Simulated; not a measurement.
# Calculated with an electronic-structure code: Ca$_{2}$CuBr$_{2}$O$_{2}$, settings compared

Launch command:

```bash
dft run input.yaml --threads 1 --pin off --max-ram 2560MiB --backend cpu --events-out ev --progress --plain --runs-dir out
```

The input file (plane waves):

```yaml
crystal:
  lattice:
    - [-1.94998792, 1.94998792, 8.68763651]
    - [1.94998792, -1.94998792, 8.68763651]
    - [1.94998792, 1.94998792, -8.68763651]
  atoms:
    - { symbol: Cu, position: [0.0, 0.0, 0.0] }
    - { symbol: O, position: [0.5, 0.0, 0.5] }
    - { symbol: O, position: [0.0, 0.5, 0.5] }
    - { symbol: Ca, position: [0.4097, 0.4097, 0.0] }
    - { symbol: Ca, position: [0.5903, 0.5903, 0.0] }
    - { symbol: Br, position: [0.1707, 0.1707, 0.0] }
    - { symbol: Br, position: [0.8293, 0.8293, 0.0] }
kpoints:
  mp_grid: { grid: [6, 6, 6], shift: [0, 0, 0] }
magnetization:
  spin_polarized: true
scf:
  occupations: { method: fermi_dirac }
hamiltonian:
  pseudopotentials: { kind: paw }
  xc: r2scan
  hubbard:
    projectors: all-electron-ortho-atomic
    sites: [{ species: Cu, l: d, u_eff: 1.16 }]
basis:
  ecutwfc: 500
output:
  forces: true
  stress: true
  eigenvalues: true
```

Origin of the cell: a database entry, scaled a little.

The smearing width isn't typed, so it takes its default of 0.1 eV.

Output of this run (shortened):

```
basis.fft_grid_basis auto: the FFT boxes are laid along the combinations [[1, 0, 1], [0, 1, 1], [0, 0, 1]] of the cell's own vectors, 3.900, 3.900 and 9.115 Å long. The dense box has 30×30×72 points. […]
Cu: projections on atomic orbitals take those of the free atom [Ne] 3s2 3p6 3d10 4s1, of charge +0.00 (hamiltonian.pseudopotentials.projection_atoms); the dataset's partial waves leave at mos […]
O: projections on atomic orbitals take those of the free atom [He] 2s2 2p4, of charge +0.00 (hamiltonian.pseudopotentials.projection_atoms); the dataset's partial waves leave at most 1.9e-8 o […]
Ca: projections on atomic orbitals take those of the free atom [Ne] 3s2 3p6 4s2, of charge +0.00 (hamiltonian.pseudopotentials.projection_atoms); the dataset's partial waves leave at most 2.9 […]
Br: projections on atomic orbitals take those of the free atom [Ar 3d10] 4s2 4p5, of charge +0.00 (hamiltonian.pseudopotentials.projection_atoms); the dataset's partial waves leave at most 2. […]
Pseudopotentials: kind: paw
Pseudopotential: Cu, paw, valence charge 19, recommended cutoff 500 eV (meta_gga), Cu.paw
Pseudopotential: O, paw, valence charge 6, recommended cutoff 500 eV (meta_gga), O.paw
Pseudopotential: Ca, paw, valence charge 10, recommended cutoff 500 eV (meta_gga), Ca.paw
Pseudopotential: Br, paw, valence charge 7, recommended cutoff 500 eV (meta_gga), Br.paw
Functional definition: r2SCAN
[… 20 lines left out …]
Initial density: superposition of atomic densities (chi_scale 0.1, normalization cell, long waves kept (reshape's long-wave potential 0.13 eV rms))
Functional: x = r2scan, c = r2scan; τ floored in thin density (d = 2e-4 eV/Å³)
SCF iter   1: F=—  HF=-17009.371143 eV  Δρ=2.87e-2  dr2=9.89e0  dr2_τ=4.91e-2  dr2_m=0.00e0  M=0.000 μB ∫|m|=0.000 μB
SCF iter   2: F=—  HF=-17008.535159 eV  Δρ=1.97e-2  dr2=5.87e0  dr2_τ=1.14e-2  dr2_m=0.00e0  M=0.000 μB ∫|m|=0.000 μB  defer=48
SCF iter   3: F=—  HF=-17007.494353 eV  Δρ=1.52e-2  dr2=1.90e0  dr2_τ=1.89e-2  dr2_m=0.00e0  M=0.000 μB ∫|m|=0.000 μB  defer=47
SCF iter   4: F=—  HF=-17006.528638 eV  Δρ=3.12e-2  dr2=1.13e0  dr2_τ=1.03e-2  dr2_m=9.89e-1  M=0.994 μB ∫|m|=0.995 μB  defer=65
SCF iter   5: F=—  HF=-17007.148828 eV  Δρ=1.34e-2  dr2=8.79e-1  dr2_τ=2.43e-3  dr2_m=5.96e-2  M=0.556 μB ∫|m|=0.619 μB  defer=70
[… 7 lines left out …]
SCF iter  13: F=—  HF=-17007.072632 eV  Δρ=5.73e-5  dr2=2.58e-5  dr2_τ=6.47e-8  dr2_m=1.25e-8  M=0.495 μB ∫|m|=0.520 μB  defer=118
SCF iter  14: F=—  HF=-17007.072629 eV  Δρ=2.99e-5  dr2=2.53e-6  dr2_τ=1.01e-8  dr2_m=9.60e-8  M=0.495 μB ∫|m|=0.521 μB  defer=118
SCF iter  15: F=—  HF=-17007.072629 eV  Δρ=7.36e-6  dr2=2.16e-7  dr2_τ=1.55e-9  dr2_m=2.69e-9  M=0.495 μB ∫|m|=0.521 μB  defer=118
SCF iter  16: F=-17007.072629 eV  HF=-17007.072629 eV  Δρ=3.03e-6  dr2=2.30e-8  dr2_τ=1.42e-10  dr2_m=1.60e-9  M=0.495 μB ∫|m|=0.521 μB
SCF iter  17: F=-17007.072629 eV  HF=-17007.072629 eV  Δρ=2.35e-6  dr2=1.05e-8  dr2_τ=8.11e-11  dr2_m=8.79e-10  M=0.495 μB ∫|m|=0.521 μB
SCF 1 converged in 17 iterations: F = -17007.072629 eV  dr2 = 1.05e-8
SCF converged after 17 iterations
Magnetization: 0.4950 μB (32.7475 up, 32.2525 down)
Absolute magnetization: 0.5163 μB (∫|ρ↑−ρ↓|, with the PAW one-centre terms)
Spin contamination: 0.0049 ħ² per cell (⟨S²⟩ above its minimum at these occupations)
Per-site moments (μB) at R_I (Å): [(0.358678, 0.804370), (0.059032, 0.804370), (0.059032, 0.804370), (-0.001455, 1.032419), (-0.001455, 1.032419), (0.003202, 1.223458), (0.003202, 1.223458)]
Free energy (F): -17007.072629 eV
Harris-Foulkes:  -17007.072629 eV  (|F-HF|=1.02e-8)
Internal energy: -17007.051763 eV  (E = F + TS)
E sigma→0 (E₀):  -17007.062196 eV
Entropy (-TS):   -0.020867 eV (-2.981 meV/atom)
Fermi energy:    7.190997 eV
--- Per-component energies (eV) ---
  E_band       = -880.809130
  E_kinetic    = 1474.476482
  E_local      = -12300.048704  (includes V_loc(G=0)·N_el)
  E_nonlocal   = 757.757638
  E_hartree    = 5398.254689
  E_xc         = -1008.016209
  E_vxc        = -955.278772  (∫ρ·V_xc dr)
  E_hubbard    = 0.233974  (on-site DFT+U / exact-exchange correction)
  E_vhub       = -4.984634  (the Hubbard potential's part of the band-sum identity)
  E_paw        = -8264.813330  (= ΣΔE_a)
  E_vpaw       = -706.231223  (= ΣTr[D̂ρ^β])
  E_aug_tail   = 0.002234  (compensation charges beyond the density's cutoff)
  E_vtau       = 56.994807  (kinetic-family band-sum trace: ∫τ·v_τ [+ j·A + Jᵃ·Aᵃ] dr)
  E_ewald      = -3063.775829
[… 8 lines left out …]
  atom   4  Ca     0.000000     0.000000     0.283849
  atom   5  Ca     0.000000     0.000000    -0.283849
  atom   6  Br    -0.000000    -0.000000    -0.040172
  atom   7  Br     0.000000    -0.000000     0.040172
  max |Σ_I F_I| component: 1.18e-16 eV/Å
--- Stress (GPa, compression-positive) ---
       -2.225290       0.000000       0.000000
        0.000000      -2.225290       0.000000
        0.000000      -0.000000      -0.953230
  P = ⅓ Tr σ = -1.8013 GPa (-18.013 kbar)
Occupation matrices written to <dir>
```

The same input was run again with these changes:

1. `hamiltonian.hubbard` { projectors: all-electron-ortho-atomic, sites: [{ species: Cu, l: d, u_eff: 1.16 }] } → { sites: [{ species: Cu, l: d, u_eff: 5.0 }], double_counting: fll }
2. `kpoints.mp_grid.shift` [0, 0, 0] → [0.5, 0.5, 0.5]
3. `kpoints.mp_grid.grid` [6, 6, 6] → [8, 8, 8]
4. `basis.ecutwfc` 500 → "44.1 Ry"

| run | end | SCF iterations | P (GPa) | max force component (eV/Å) | gap on mesh (eV) | moment (μB) | ΔE(σ→0) (meV/atom) |
| --- | --- | --- | --- | --- | --- | --- | --- |
| base | converged | 17 | -1.80 | 0.284 | none | 0.50 | 0 |
| 1 | converged | 20 | -1.21 | 0.354 | none | 0.94 | – |
| 2 | converged | 17 | -1.80 | 0.284 | none | 0.50 | 0.00 |
| 3 | converged | 18 | -1.88 | 0.275 | none | 0.31 | 0.84 |
| 4 | converged | 17 | -1.80 | 0.284 | none | 0.50 | -1.40 |

Energies are compared only where functional, datasets, charge and starting cell are the same.

Caveats of the base run: one start, so the magnetic state may not be the lowest; spin is on but no moment was typed; the k mesh is coarse if the cell is a metal.

The base run took 33 s on 1 thread of Intel(R) Xeon(R) 6975P-C (Granite Rapids), with other jobs on the host, peak memory 1 GiB, from the program's own first density.
